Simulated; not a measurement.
Single points with PBE, PAW, spin-restricted, at the geometries given.

Problem. Rank them by pressure, from most stretched to most compressed.
A.
Pa (420 eV, 13×13×13 mesh on the cell that ran, as a rule the primitive one, fermi-dirac 0.0874 eV)
Space group I4/mmm (No. 139). a = 3.935 Å, b = 3.935 Å, c = 3.247 Å, α = 90.00°, β = 90.00°, γ = 90.00°
```tsv
atom	site	symmetry	x	y	z
Pa	2a	4/mmm	0.0000	0.0000	0.0000
```
B.
ZrSi2 (420 eV, 8×8×8 mesh on the cell that ran, as a rule the primitive one, fermi-dirac 0.1 eV)
Space group Fd-3m:1 (No. 227). a = 7.588 Å, b = 7.588 Å, c = 7.588 Å, α = 90.00°, β = 90.00°, γ = 90.00°
```
atom  site  symmetry       x       y       z
  Si   16c      .-3m  0.1250  0.1250  0.1250
  Zr    8b      -43m  0.0000  0.0000  0.5000
```
C.
Au (420 eV, 13×13×13 mesh on the cell that ran, as a rule the primitive one, fermi-dirac 0.0643 eV)
```cif
data_structure
_symmetry_space_group_name_H-M 'Fm-3m'
_symmetry_Int_Tables_number 225
_cell_length_a 4.2808
_cell_length_b 4.2808
_cell_length_c 4.2808
_cell_angle_alpha 90.000
_cell_angle_beta 90.000
_cell_angle_gamma 90.000
_cell_volume 78.45
loop_
_atom_site_label
_atom_site_type_symbol
_atom_site_symmetry_multiplicity
_atom_site_Wyckoff_symbol
_atom_site_fract_x
_atom_site_fract_y
_atom_site_fract_z
_atom_site_occupancy
Au1 Au 4 a 0.00000 0.00000 0.00000 1
```

Solution. B (-13.5 GPa), C (-9.4 GPa), A (-1.3 GPa).

Origins: ZrSi2, a known structure type with other elements, at an estimated volume; Pa, a database entry at a rescaled volume; Au, a known structure type with other elements, at an estimated volume. Caveats for one or more cells: many states at the Fermi level without spin polarisation, so a magnetic state may lie lower.

Cost: 3 timed runs behind this took 4.4 to 29 s of wall time each, on one thread (processor not recorded). The program was a development build.
